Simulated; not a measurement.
All numbers below come from DFT PBE, scalar-relativistic, plane waves, PAW. All cells share a 420 eV cutoff and Γ-centred k meshes spaced at most about 0.3 Å⁻¹ (about 0.25 or finer for metals, 2π included). No spin polarisation.

Temperature and zero-point effects are left out.

Two relaxed structures of PtS2:

A.

```yaml
crystal:
  lattice:
    - [3.57652, 0.00000, 0.00000]
    - [-1.78826, 3.09735, 0.00000]
    - [0.00000, 0.00000, 6.49701]
  atoms:
    - { symbol: Pt, position: [0.00000, 0.00000, 0.00000] }
    - { symbol: S, position: [0.33333, 0.66667, 0.18895] }
    - { symbol: S, position: [0.66667, 0.33333, 0.81105] }
```

B.

```yaml
crystal:
  lattice:
    - [3.51074, 0.00000, 0.00000]
    - [-1.75537, 3.04039, 0.00000]
    - [0.00000, 0.00000, 11.07861]
  atoms:
    - { symbol: Pt, position: [0.33333, 0.66667, 0.25000] }
    - { symbol: Pt, position: [0.66667, 0.33333, 0.75000] }
    - { symbol: S, position: [0.33333, 0.66667, 0.62547] }
    - { symbol: S, position: [0.66667, 0.33333, 0.12547] }
    - { symbol: S, position: [0.33333, 0.66667, 0.87453] }
    - { symbol: S, position: [0.66667, 0.33333, 0.37453] }
```

Question: Which form is favoured at zero pressure, and by what margin per atom?

Answer: A is lower, by 0.57 eV/atom. A has the cadmium iodide type, space group P-3m1 (No. 164), 24.0 Å³/atom and a gap of 1.49 eV on its mesh; B has the 2H molybdenite type, space group P6_3/mmc (No. 194), 19.7 Å³/atom and no gap. In A, Pt is surrounded by 6 S at 2.40 Å; S has 3 Pt at 2.40 Å. In B, Pt has 6 S at 2.45 Å; S is surrounded by 3 Pt at 2.45 Å and 1 S at 2.76 Å. Origin: A, reached from a cell as deposited in COD, among other starts; B, invented. Checks on A: no imaginary mode on a 2×2×1 q mesh.

No dispersion correction is applied, so the spacing and binding between layers, chains or molecules are poorly described (P-3m1, P6_3/mmc), and this can change margins and order among such cells. These runs have no spin–orbit coupling, which can matter for Pt. Kohn–Sham gaps at this level usually fall short of measured ones. Cells relaxed within their symmetry can be saddle points.

The preference for A follows from the d⁶ count of Pt(IV). In octahedral coordination the six electrons fill the t2g-derived bands and leave the strongly Pt–S antibonding eg states empty, giving a semiconductor. The trigonal prism of B raises part of the occupied d set and loses much of that stabilisation, consistent with its longer Pt–S bonds and closed gap. The S–S contact of 2.76 Å is an edge of the prism, far too long for a disulfide bond, and probably adds repulsion.

B's smaller volume comes mainly from closer layers, not stronger Pt–S bonding. Dispersion would probably favour this denser packing, but 0.57 eV/atom is too large a margin for it to plausibly reverse the order. The layers in A are markedly further apart than in real bulk PtS2. This weakens the interlayer coupling of sulfur p states and probably explains why the gap of 1.49 eV is closer to that expected of an isolated layer than of the bulk crystal.
